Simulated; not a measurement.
Input and command of a calculation (plane waves; scalar-relativistic PAW potentials unless the input names others):

```yaml
crystal:
  lattice:
    - [0.0, 2.9464550265, 2.9464550265]
    - [2.9464550265, 0.0, 2.9464550265]
    - [2.9464550265, 2.9464550265, 0.0]
  atoms:
    - { symbol: Ag, position: [0.5, 0.5, 0.5] }
    - { symbol: Br, position: [0.0, 0.0, 0.0] }
basis:
  ecutwfc: 420
kpoints:
  mp_grid: { grid: [10, 10, 10] }
hamiltonian:
  xc: pbesol
scf:
  occupations: { method: gaussian, width: 0.05 }
  mixing_beta: 0.3
  max_iter: 60
output:
  forces: true
  eigenvalues: true
  stress: true
```

```bash
dft run input.yaml --threads 1 --pin off --max-ram 1331MiB --backend cpu --events-out ev --progress --plain --runs-dir out
```

Q: Will this input run?

A: The program refuses it, because of a keyword of another program (scf.mixing_beta: not typed → 0.3). Without that key it is accepted.

Abridged log:
```
Error: YAML parse error: error: line 17 column 3: unknown field `mixing_beta`, expected one of max_iter, algorithm, n_extra_bands, self_checks, convergence, lower_state_search, omitted_lower_state_checks, lower_solution_reach, mixing, occupations, eigensolver, initial_density, exx
  --> <input>:17:3
   |
15 | scf:
16 |   occupations: { method: gaussian, width: 0.05 }
17 |   mixing_beta: 0.3
   |   ^ unknown field `mixing_beta`, expected one of max_iter, algorithm, n_extra_bands, self_checks, convergence, lower_state_search, omitted_lower_state_checks, lower_solution_reach, mixing, occupations, eigensolver, initial_density, exx
18 |   max_iter: 60
19 | output:
   |
```